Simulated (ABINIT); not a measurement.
# NbPd2 (Immm) in ABINIT: single point with PBEsol

Aim: the single point of NbPd2 with PBEsol.

Program: ABINIT 10.8.3 (patched build). These are calculated values, not measurements. Logs are shortened: lines on timing, memory, paths and dates and some standing lists are left out, and cuts for length are marked. The log counts tension as positive stress, the text compression.

## (1) The undisturbed crystal

It takes space group Immm (No. 71, orthorhombic). The conventional cell has a = 2.835 Å, b = 3.945 Å, c = 8.441 Å, α = 90.00°, β = 90.00°, γ = 90.00°. Around Pd (site symmetry mm2) lie 5 Nb at 2.81 Å and 7 Pd at 2.81 to 2.84 Å. Nb (site symmetry mmm) has 10 Pd at 2.81 Å and 2 Nb at 2.84 Å as nearest neighbours.

The cell comes from a database or a generator and needn't be the stable form of this composition.

## (2) Single point, PBEsol (atoms moved at random, drawn with an rms of 0.05 Å)

Input file run.abi:

```
pp_dirpath "./"
pseudos "Pd.GGA_PBE-JTH.xml, Nb.GGA_PBE-JTH.xml"

acell 3*1.0 Angstrom
rprim
    -1.4176141950     1.9722901550     4.2204657500
     1.4176141950    -1.9722901550     4.2204657500
     1.4176141950     1.9722901550    -4.2204657500
ntypat 2
znucl 46 41
natom 3
typat 1 1 2
xcart
    -0.0371173925    -0.0045934638     2.8227867690
    -0.0127840448     0.0383294869     5.6017060169
    -0.0211451333    -0.0080074980     0.0039503559 Angstrom
chkprim 0
chksymtnons 0
tolsym 1.0e-6

ecut 22.0
pawecutdg 44.0
pawxcdev 0

kptopt 1
ngkpt 11 11 11
nshiftk 1
shiftk 0.0 0.0 0.0

ixc -116133

nband 30
occopt 3
tsmear 0.05 eV

nstep 100
tolvrs 1.0e-9

iomode 3
prtwf 0
prtden 0
prteig 0
prtebands 0
enunit 2
```

Potentials or basis: JTH PAW PBE v2.0.

Launch:

```console
> mpirun --bind-to none -np 4 abinit run.abi > log 2>&1
```

run.abo:

```text
.Version 10.8.3 of ABINIT
 Symmetries : space group P1 (#  1); Bravais aP (primitive triclinic)
================================================================================
 Values of the parameters that define the memory need of the present run
     intxc =       0    ionmov =       0      iscf =      17    lmnmax =      18
     lnmax =       6     mgfft =      40  mpssoang =       3    mqgrid =    3001
     natom =       3  nloc_mem =       2    nspden =       1   nspinor =       1
    nsppol =       1      nsym =       1    n1xccc =       1    ntypat =       2
    occopt =       3   xclevel =       2
       mpw =        1587          nfft =       64000          nkpt =         666
Pmy_natom=         1
 PAW method is used; the additional fine FFT grid is defined by:
   mgfftf=        60    nfftf =    216000
================================================================================
================================================================================

--------------------------------------------------------------------------------
------------- Echo of variables that govern the present computation ------------
--------------------------------------------------------------------------------
 -outvars: echo values of preprocessed input variables --------
            acell      1.8897261259E+00  1.8897261259E+00  1.8897261259E+00 Bohr
              amu      1.06420000E+02  9.29063800E+01
          chkprim           0
      chksymtnons           0
             ecut      2.20000000E+01 Hartree
           enunit           2
                       outvar_i_n : Printing only first  50 k-points.
              ixc     -116133
                       outvar_i_n : Printing only first  50 k-points.
         kptrlatt       11    0    0      0   11    0      0    0   11
          kptrlen      5.89358568E+01
            natom           3
            nband          30
            ngfft          40      40      40
          ngfftdg          60      60      60
             nkpt         666
            nstep         100
             nsym           1
           ntypat           2
                       prtocc : prtvol=0, do not print more k-points.
           occopt           3
        pawecutdg      4.40000000E+01 Hartree
         pawxcdev           0
           prtden           0
        prtebands           0
           prteig           0
            prtwf           0
            rprim     -1.4176141950E+00  1.9722901550E+00  4.2204657500E+00
                       1.4176141950E+00 -1.9722901550E+00  4.2204657500E+00
                       1.4176141950E+00  1.9722901550E+00 -4.2204657500E+00
          spgroup           1
           tolsym      1.00000000E-06
           tolvrs      1.00000000E-09
           tsmear      1.83746611E-03 Hartree
            typat      1  1  2
           useylm           1
                       outvars : Printing only first  50 k-points.
           xangst     -3.7117392500E-02 -4.5934638000E-03  2.8227867690E+00
                      -1.2784044800E-02  3.8329486900E-02  5.6017060169E+00
                      -2.1145133300E-02 -8.0074980000E-03  3.9503559000E-03
            xcart     -7.0141706333E-02 -8.6803885513E-03  5.3342939052E+00
                      -2.4158343453E-02  7.2432232788E-02  1.0585690210E+01
                      -3.9958510833E-02 -1.5131978174E-02  7.4650907509E-03
             xred      3.3325200000E-01  3.2132499999E-01 -1.4256000019E-02
                       6.7335300000E-01  6.5912700000E-01  5.2080000107E-03
                      -1.5619999975E-03 -6.9899999935E-03 -9.4879999811E-03
            znucl       46.00000   41.00000

================================================================================

 chkinp: Checking input parameters for consistency.

================================================================================
== DATASET  1 ==================================================================

--- !DatasetInfo
iteration_state: {dtset: 1, }
dimensions: {natom: 3, nkpt: 666, mband: 30, nsppol: 1, nspinor: 1, nspden: 1, mpw: 1587, }
cutoff_energies: {ecut:  22.0, pawecutdg:  44.0, }
electrons: {nelect:   4.90000000E+01, charge:   0.00000000E+00, occopt:   3.00000000E+00, tsmear:   1.83746611E-03, }
meta: {optdriver: 0, ionmov: 0, optcell: 0, iscf: 17, paral_kgb: 0, }
...

 Real(R)+Recip(G) space primitive vectors, cartesian coordinates (Bohr,Bohr^-1):
 R(1)= -2.6789026  3.7270882  7.9755244  G(1)=  0.0000000  0.1341530  0.0626918
 R(2)=  2.6789026 -3.7270882  7.9755244  G(2)=  0.1866436  0.0000000  0.0626918
 R(3)=  2.6789026  3.7270882 -7.9755244  G(3)=  0.1866436  0.1341530  0.0000000
 Unit cell volume ucvol=  3.1852669E+02 bohr^3
 Angles (23,13,12)=  1.46149723E+02  1.32213924E+02  5.98413152E+01 degrees

[... 108 lines left out ...]
- [ -2.91611885E-04,   3.99698477E-03,  -1.94241344E-03, ]
force_length_stats: {min:   3.84065377E-03, max:   8.03121577E-03, mean:   5.44179854E-03, }
...

 Integrated electronic density in atomic spheres:
 ------------------------------------------------
 Atom  Sphere_radius  Integrated_density
    1        2.51165         17.00402093
    2        2.51165         17.00998469
    3        2.22094         10.06178612

================================================================================

 ----iterations are completed or convergence reached----

 Mean square residual over all n,k,spin=   19.814E-10; max=  24.188E-06
 reduced coordinates (array xred) for    3 atoms
       0.333251999996      0.321324999992     -0.014256000019
       0.673353000003      0.659127000000      0.005208000011
      -0.001561999998     -0.006989999993     -0.009487999981
 rms dE/dt=  3.3292E-02; max dE/dt=  6.0309E-02; dE/dt below (all hartree)
    1       0.009168459812      0.022510895163     -0.030843991156
    2      -0.009037900121     -0.053421038831      0.060309381609
    3      -0.000214543572      0.031300048934     -0.029678826047

 cartesian coordinates (angstrom) at end:
    1     -0.03711739250000    -0.00459346380000     2.82278676900000
    2     -0.01278404480000     0.03832948690000     5.60170601690000
    3     -0.02114513330000    -0.00800749800000     0.00395035590000

 cartesian forces (hartree/bohr) at end:
    1      0.00156629794562     0.00289453725882    -0.00197964294450
    2     -0.00127468606041    -0.00689152202614     0.00392205638639
    3     -0.00029161188521     0.00399698476732    -0.00194241344188
 frms,max,avg= 3.3180473E-03 6.8915220E-03  -1.098E-05  1.330E-05 -6.393E-06 h/b

 cartesian forces (eV/Angstrom) at end:
    1      0.08054227870253     0.14884309033659    -0.10179733314028
    2     -0.06554699265414    -0.35437631088312     0.20168024828348
    3     -0.01499528604839     0.20553322054653    -0.09988291514321
 frms,max,avg= 1.7062085E-01 3.5437631E-01  -5.646E-04  6.839E-04 -3.287E-04 e/A
 length scales=  1.889726125908  1.889726125908  1.889726125908 bohr
              =  1.000000000000  1.000000000000  1.000000000000 angstroms
 Fermi (or HOMO) energy (hartree) =   0.48098   Average Vxc (hartree)=  -0.46673
 Eigenvalues (hartree) for nkpt= 666  k points:
 kpt#   1, nband= 30, wtk=  0.00075, kpt=  0.0000  0.0000  0.0000 (reduced coord)
  -2.63008   -2.62874   -1.54485   -1.37485   -1.37415   -1.36986   -1.36821   -1.36576
  -1.36377   -0.66745   -0.66522   -0.64476    0.20978    0.30680    0.32466    0.33610
   0.34279    0.35704    0.36722    0.36744    0.40382    0.40828    0.41184    0.43175
   0.45078    0.47417    0.56428    0.59552    0.67069    0.76414
      occupation numbers for kpt#   1
   2.00000    2.00000    2.00000    2.00000    2.00000    2.00000    2.00000    2.00000
   2.00000    2.00000    2.00000    2.00000    2.00000    2.00000    2.00000    2.00000
   2.00000    2.00000    2.00000    2.00000    2.00000    2.00000    2.00000    2.00000
   2.00000    1.95202    0.00000    0.00000    0.00000    0.00000
 prteigrs : prtvol=0 or 1, do not print more k-points.

 Fermi (or HOMO) energy (eV) =  13.08823   Average Vxc (eV)= -12.70030
 Eigenvalues (   eV  ) for nkpt= 666  k points:
 kpt#   1, nband= 30, wtk=  0.00075, kpt=  0.0000  0.0000  0.0000 (reduced coord)
 -71.56806  -71.53171  -42.03750  -37.41148  -37.39261  -37.27578  -37.23100  -37.16434
 -37.10997  -18.16233  -18.10147  -17.54478    5.70834    8.34849    8.83445    9.14568
   9.32789    9.71547    9.99255    9.99862   10.98847   11.10997   11.20665   11.74855
  12.26639   12.90295   15.35483   16.20502   18.25034   20.79341
 prteigrs : prtvol=0 or 1, do not print more k-points.

--- !EnergyTerms
iteration_state     : {dtset: 1, }
comment             : Components of total free energy in Hartree
kinetic             :  3.90542125782778E+01
hartree             :  4.07655465298079E+01
xc                  : -1.50783375089647E+01
Ewald energy        : -2.46546997371712E+02
psp_core            :  1.64189530306408E+01
local_psp           : -1.44831476205700E+02
PAW spherical_terms : -4.94913342992680E+00
internal            : -3.15167232377577E+02
'-kT*entropy'       : -6.17399713684733E-04
total_energy        : -3.15167849777291E+02
total_energy_eV     : -8.57615409260517E+03
...

--- !EnergyTermsDC
iteration_state     : {dtset: 1, }
comment             : '"Double-counting" decomposition of free energy'
band_energy         : -2.48674538198100E+01
Ewald energy        : -2.46546997371712E+02
psp_core            :  1.64189530306408E+01
xc_dc               : -3.82279687462693E+01
PAW spherical_terms : -2.19437743345689E+01
internal            : -3.15167241241719E+02
'-kT*entropy'       : -6.17399713684733E-04
total_energy_dc     : -3.15167858641433E+02
total_energy_dc_eV  : -8.57615433381077E+03
...

--- !EnergyTermsWithPAWCore
iteration_state     : {dtset: 1, }
comment             : 'Components of total free energy, including PAW core contributions'
Total energy        : -1.39051553657277E+04
Total energy DC     : -1.39051553745919E+04
Total energy (eV)   : -3.78378553467193E+05
Total energy DC (eV): -3.78378553708398E+05
...

 Cartesian components of stress tensor (hartree/bohr^3)
  sigma(1 1)=  2.00986092E-04  sigma(3 2)= -4.62055321E-06
  sigma(2 2)=  2.22766112E-04  sigma(3 1)=  6.47112892E-07
  sigma(3 3)=  2.11100149E-04  sigma(2 1)= -1.95726559E-06

-Cartesian components of stress tensor (GPa)         [Pressure= -6.2260E+00 GPa]
- sigma(1 1)=  5.91321497E+00  sigma(3 2)= -1.35941369E-01
- sigma(2 2)=  6.55400530E+00  sigma(3 1)=  1.90387186E-02
- sigma(3 3)=  6.21078080E+00  sigma(2 1)= -5.75847418E-02

== END DATASET(S) ==============================================================
================================================================================

 -outvars: echo values of variables after computation  --------
            acell      1.8897261259E+00  1.8897261259E+00  1.8897261259E+00 Bohr
           etotal     -3.1516785864E+02
            fcart      1.5662979456E-03  2.8945372588E-03 -1.9796429445E-03
                      -1.2746860604E-03 -6.8915220261E-03  3.9220563864E-03
                      -2.9161188521E-04  3.9969847673E-03 -1.9424134419E-03
            rprim     -1.4176141950E+00  1.9722901550E+00  4.2204657500E+00
                       1.4176141950E+00 -1.9722901550E+00  4.2204657500E+00
                       1.4176141950E+00  1.9722901550E+00 -4.2204657500E+00
           strten      2.0098609181E-04  2.2276611222E-04  2.1110014871E-04
                      -4.6205532078E-06  6.4711289199E-07 -1.9572655916E-06
           xangst     -3.7117392500E-02 -4.5934638000E-03  2.8227867690E+00
                      -1.2784044800E-02  3.8329486900E-02  5.6017060169E+00
                      -2.1145133300E-02 -8.0074980000E-03  3.9503559000E-03
             xred      3.3325200000E-01  3.2132499999E-01 -1.4256000019E-02
                       6.7335300000E-01  6.5912700000E-01  5.2080000107E-03
                      -1.5619999975E-03 -6.9899999935E-03 -9.4879999811E-03
 Calculation completed.
```

It took 16 min on 4 MPI ranks of Arm Neoverse V2, shared host; peak memory 1.4 GiB.

What came out:

```yaml
Free_energy: -8576.1543 eV
Pressure: -6.2 GPa
Largest_force: 0.413 eV/Å
Band_gap_on_the_k_mesh: none (metal or under the smearing width)
Valence_electrons_inside_the_program's_atomic_spheres: Pd 17.00, 17.01; Nb 10.06
```

Forces in eV/Å, atoms in the order of the input:
```
Pd   0.081  0.149 -0.102
Pd  -0.066 -0.354  0.202
Nb  -0.015  0.206 -0.100
```

Stress tensor (GPa, compression positive):
```
-5.91  0.06 -0.02
 0.06 -6.55  0.14
-0.02  0.14 -6.21
```

Caveat: the PAW data sets were made with another functional, which shifts forces and pressure a little.
